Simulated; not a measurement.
## LaHg2 under changes of volume

One of the cells (25.830 Å³/atom); the others are scaled copies at fixed shape and fractional positions:

```xyz
3
Lattice="4.9580 0.0000 0.0000 -2.4790 4.2938 0.0000 0.0000 0.0000 3.6400" Properties=species:S:1:pos:R:3 pbc="T T T"
Hg    2.4790    1.4313    1.8200
Hg    0.0000    2.8625    1.8200
La    0.0000    0.0000    0.0000
```

- Program: an electronic-structure code
- Functional: PBE
- Potentials or basis: built-in PAW
- Cutoff: 420 eV (not typed: the program's choice for these potentials)
- k mesh: 6 × 6 × 7
- Occupations: fermi-dirac, width 0.05 eV
- Spin: no spin polarisation

```tsv
volume (Å³/atom)	energy over the lowest point (meV/atom)	pressure (GPa)
24.280	?	?
24.797	44.41	6.7
25.313	25.85	4.9
25.830	12.71	3.3
26.347	4.38	2.0
26.863	0.30	0.7
27.380	0.00	-0.4
```

Question: What does the run at 24.280 Å³/atom give?

Answer: Energy over the lowest point 69.05 meV/atom; pressure 8.7 GPa.

Worked out: A Birch-Murnaghan fit of order 3 (a polynomial in V^(-2/3)) to the other rows has its minimum at 27.16 Å³/atom with B0 = V·E''(V) = 57 GPa and B' = 5.5 at fixed shape and positions, which overstates the stiffness. It gives 69.15 meV/atom at 24.280 Å³/atom, against the run's 69.05, and -dE/dV = 8.7 GPa, against 8.7.

Energies are extrapolated to zero smearing.

Time and hardware: 7 timed runs behind this (PBE single point; inputs of 3 atoms) took 0.95 to 1.4 s of wall time each (median 1.1 s), on 2 threads of Intel Xeon Platinum 8581C (Emerald Rapids). Launch command: `dft run input.yaml --threads 2 --pin off --max-ram 5120MiB --backend cpu --events-out ev --progress --plain --runs-dir out`. The hosts were shared, so the times are rough. The program was a development build.
